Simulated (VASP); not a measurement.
Wanted: the native input for a VASP 6.6.1 run.

- Task: single point
- Functional: PBE
- Potentials or basis: VASP PAW PBE potentials, release 64 (Zr_sv, S)
- Cutoff: 520 eV
- k mesh: 11 × 11 × 11
- Occupations: fermi-dirac, width 0.05 eV
- Spin: no spin polarisation
- Dipole correction: no
- Further INCAR settings: ALGO = Fast; EDIFF = 1e-07; NBANDS = 16

The structure of ZrS lies in POSCAR:

```
ZrS
1.0
    0.0000000000      2.6235080000      2.6235080000
    2.6235080000      0.0000000000      2.6235080000
    2.6235080000      2.6235080000      0.0000000000
Zr S
1 1
Direct
    0.0000000000      0.0000000000      0.0000000000
    0.5000000000      0.5000000000      0.5000000000
```

The cell comes from a database or a generator and needn't be the stable form of this composition.

These files were run (other wordings do the same):

INCAR

```
PREC = Accurate ; ENCUT = 520
EDIFF = 1E-7 ; ISMEAR = -1
SIGMA = 0.05 ; LREAL = False
LASPH = True ; NELM = 60
ALGO = Fast ; ISIF = 2
LWAVE = False ; LCHARG = False
GGA = PE ; NBANDS = 16
```

KPOINTS

```
regular mesh
0
Gamma
  11 11 11
```

Potentials or basis: VASP PAW PBE potentials, release 64 (Zr_sv, S).

The run is started by

```bash
$ cat potpaw_PBE.64/Zr_sv/POTCAR potpaw_PBE.64/S/POTCAR > POTCAR
$ mpirun -np 1 vasp_std > vasp.out
```

It gave:

* Pressure: -1.3 GPa
* Band gap on the k mesh: none (metal or under the smearing width)

Run time: 44 s on 1 thread of Intel(R) Xeon(R) Platinum 8488C (Sapphire Rapids), on a shared host, peak memory 0.16 GiB.
